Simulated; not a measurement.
# RhTe: enthalpy against pressure

RhTe, P6_3/mmc, a = 4.020 Å, c = 5.709 Å. The structure is a COD entry; whether it is the stable form wasn't checked. The program: r2SCAN, PAW, 500 eV, Γ-centred 12×12×8 mesh on 4 atoms, Gaussian smearing 0.10 eV; no spin polarisation. Cell and atoms are relaxed at each pressure, and no other structure is tried, so the rows at high pressure may lie past a change of phase. y is the enthalpy over the state at zero pressure; there V0 = 19.979 Å³/atom. The pressures are the targets, met within 0.04 GPa.

```
P (GPa) y (eV/atom)
   -2.0      -0.2513
    0.0       0.0000
    2.0       0.2475
    5.0            ?
   10.0       1.2060
   20.0       2.3470
   40.0       4.4915
```

Question: Fit y = c1 P + c2 P² + c3 P³ to the other rows, say what c1 and c2 mean, and predict the missing value.

Answer: Least squares on the rows shown. y = 0.12448 P − 0.00040917 P² + 2.6093×10⁻⁶ P³. Since dH/dP = V, c1 is V0: 0.12448 eV/GPa × 160.2 = 19.942 Å³ against 19.979; c2 = −V0/(2B0) gives B0 = 152 GPa, where a Birch–Murnaghan fit to the volumes of the same runs (not shown) gives 134 GPa: a cubic over this range folds the higher terms into c2. At P = 5.0 the fit asked for gives 0.6125 eV/atom. The run gave 0.6125 eV/atom, the same to the digits shown.

Run times: 7 of the runs behind this (inputs of 4 atoms) took 2.2 to 3.9 min of wall time each (median 2.9 min), on one thread of Arm Neoverse V1. Of these: r2SCAN cell relaxation, 3.9 min. Launch command: `dft run input.yaml --threads 1 --pin off --max-ram 2560MiB --backend cpu --events-out ev --progress --plain --runs-dir out`. The hosts were shared, so the times are rough. The program was a development build.
